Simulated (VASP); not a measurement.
# ZrSe2: relaxation of cell and atoms with PBE

ZrSe2, a slab with vacuum:

```
Se Zr
1.0
     3.79800    0.00000    0.00000
    -1.89900    3.28916    0.00000
     0.00000    0.00000   33.48000
Se Zr
6 3
Direct
  0.66667 0.33333 0.26882
  0.33333 0.66667 0.36129
  0.66667 0.33333 0.45376
  0.33333 0.66667 0.54624
  0.66667 0.33333 0.63871
  0.33333 0.66667 0.73118
  0.00000 0.00000 0.31505
  0.00000 0.00000 0.50000
  0.00000 0.00000 0.68495
```

```yaml
Program: VASP 6.6.1
Task: relaxation of cell and atoms
Functional: PBE
Potentials_or_basis: VASP PAW PBE potentials, release 64 (Se, Zr_sv)
Cutoff: 600 eV
k_mesh: 9 × 9 × 1
Occupations: gaussian, width 0.03 eV
Spin: no spin polarisation
Further_INCAR_settings: ALGO = Normal; EDIFF = 1e-06; IBRION = 2; EDIFFG = -0.01; NSW = 90; ISIF = 3
```

```json
{
  "Relaxed volume": "46.52 Å³/atom",
  "Relaxed cell": "a = 3.800 Å, b = 3.800 Å, c = 33.480 Å, α = 90.00°, β = 90.00°, γ = 120.00°",
  "Space group after relaxing (to 0.05 Å)": "P-3m1 (No. 164)",
  "Energy gained by relaxing": "9.0 meV/atom",
  "Ionic steps": "34",
  "Largest force after relaxing": "0.006 eV/Å",
  "Band gap on the k mesh": "0.45 eV, indirect (least direct gap 1.11 eV)"
}
```

Forces in eV/Å, atoms in the order of the input:
```
Se   0.000  0.000 -0.002
Se   0.000  0.000 -0.005
Se   0.000  0.000 -0.006
Se   0.000  0.000  0.006
Se   0.000  0.000  0.005
Se   0.000  0.000  0.002
Zr   0.000  0.000  0.000
Zr   0.000  0.000  0.000
Zr   0.000  0.000  0.000
```

The path:
```tsv
step	energy change (eV)	largest force (eV/Å)	pressure (GPa)	volume (Å³)
1	0.0000	0.3679	1.06	418.24
2	-0.0171	0.0534	-0.30	427.53
3	-0.0241	0.1353	0.17	424.22
4	-0.0280	0.1072	0.17	423.03
5	-0.0326	0.0508	0.17	419.49
6	-0.0327	0.0485	0.18	419.59
7	-0.0315	0.0656	0.17	421.31
8	-0.0327	0.0460	0.17	419.69
9	-0.0333	0.0482	0.16	419.76
10	-0.0350	0.0536	0.12	419.96
11	-0.0376	0.0872	0.03	420.38
12	-0.0398	0.1959	-0.14	421.21
13	-0.0400	0.1958	-0.14	421.19
14	-0.0403	0.1956	-0.13	421.11
15	-0.0411	0.1956	-0.12	420.95
16	-0.0425	0.1954	-0.09	420.64
17	-0.0451	0.1949	-0.03	420.02
18	-0.0488	0.1947	0.08	418.77
19	-0.0510	0.1959	0.32	416.29
20	-0.0532	0.1921	0.31	416.33
21	-0.0591	0.1811	0.26	416.43
22	-0.0677	0.1618	0.17	416.65
23	-0.0743	0.2110	0.00	417.09
24	-0.0796	0.0807	-0.05	417.90
25	-0.0801	0.0629	-0.07	418.20
26	-0.0801	0.0609	-0.07	418.22
27	-0.0807	0.0325	0.02	417.92
28	-0.0807	0.0255	0.05	417.84
29	-0.0811	0.0104	0.01	418.58
30	-0.0811	0.0159	0.01	418.79
31	-0.0811	0.0195	0.00	418.88
32	-0.0811	0.0179	0.00	418.84
33	-0.0811	0.0165	0.00	418.81
34	-0.0811	0.0061	0.02	418.66
```

Final structure:
```
Se Zr
1.0
     3.79992    0.00000    0.00000
    -1.89996    3.29083    0.00000
     0.00000    0.00000   33.48000
Se Zr
6 3
Direct
  0.66667 0.33333 0.25123
  0.33333 0.66667 0.34583
  0.66667 0.33333 0.45272
  0.33333 0.66667 0.54728
  0.66667 0.33333 0.65417
  0.33333 0.66667 0.74877
  0.00000 0.00000 0.29853
  0.00000 0.00000 0.50000
  0.00000 0.00000 0.70147
```

Levels at points of the mesh, in eV from the valence-band top:
```tsv
k point	band 33	band 34	band 35	band 36	band 37	band 38	band 39	band 40
(0.00, 0.00, 0.00)	-0.02	-0.02	0.00	0.00	1.11	1.11	1.11	1.11
```

Run time: 78 min on 2 MPI ranks on Intel(R) Xeon(R) Platinum 8375C CPU @ 2.90GHz (Ice Lake) (shared host), peak memory 0.7 GiB a rank.

Caveat: without dispersion, layers of such crystals drift apart on relaxing, which shifts levels and gaps; volumes and pressures include the vacuum.
